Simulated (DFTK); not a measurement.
# BaO under changes of volume

One of the cells (20.797 Å³/atom); the others are scaled copies at fixed shape and fractional positions:

```
Ba O
1.0
     0.00000    2.75000    2.75000
     2.75000    0.00000    2.75000
     2.75000    2.75000    0.00000
Ba O
1 1
Direct
  0.00000 0.00000 0.00000
  0.50000 0.50000 0.50000
```

```yaml
Program: DFTK 0.8.2
Functional: PBEsol
Potentials_or_basis: dojo.nc.sr.pbesol.v0_4_1.standard.upf (PBEsol)
Cutoff: 1143 eV
k_mesh: 8 × 8 × 8
Occupations: fermi-dirac, width 0.05 eV
Spin: no spin polarisation
```

| volume (Å³/atom) | energy over the lowest point (meV/atom) | pressure (GPa) | gap on the mesh (eV) |
| --- | --- | --- | --- |
| 19.549 | 23.48 | 6.0 | 1.57 |
| 19.965 | 10.70 | 3.9 | 1.67 |
| 20.381 | 3.06 | 2.0 | 1.75 |
| 20.797 | 0.00 | 0.3 | 1.83 |
| 21.213 | 1.03 | -1.1 | 1.90 |
| 21.629 | ? | ? | ? |
| 22.045 | 13.69 | -3.7 | 2.03 |

Question: What does the run at 21.629 Å³/atom give?

Answer: Energy over the lowest point 5.73 meV/atom; pressure -2.5 GPa; gap on the mesh 1.97 eV.

Worked out: A Birch-Murnaghan fit of order 3 (a polynomial in V^(-2/3)) to the other rows has its minimum at 20.89 Å³/atom with B0 = V·E''(V) = 77 GPa and B' = 4.6. It gives 5.73 meV/atom at 21.629 Å³/atom, against the run's 5.73, and -dE/dV = -2.5 GPa, against -2.5. A parabola through the other rows of the gap, of slope 3.29 eV per unit of ln V (its deformation potential) there, gives 1.97 eV, against the run's 1.97.

Energies are extrapolated to zero smearing.

Caveats: this release of the barium file is off; the files of the heavy main-group elements may lack f projectors, which makes oxides come out too large; spin-orbit coupling is left out, which moves the levels of the heavy elements.

A mesh can miss the band edges.

Run times: 7 timed runs behind this (PBEsol single point; inputs of 2 atoms) took 39 to 43 s of wall time each (median 40 s), on one thread of Intel Xeon 6975P-C (Granite Rapids). Launch command: `julia --threads=1 run.jl`. The hosts were shared, so the times are rough.
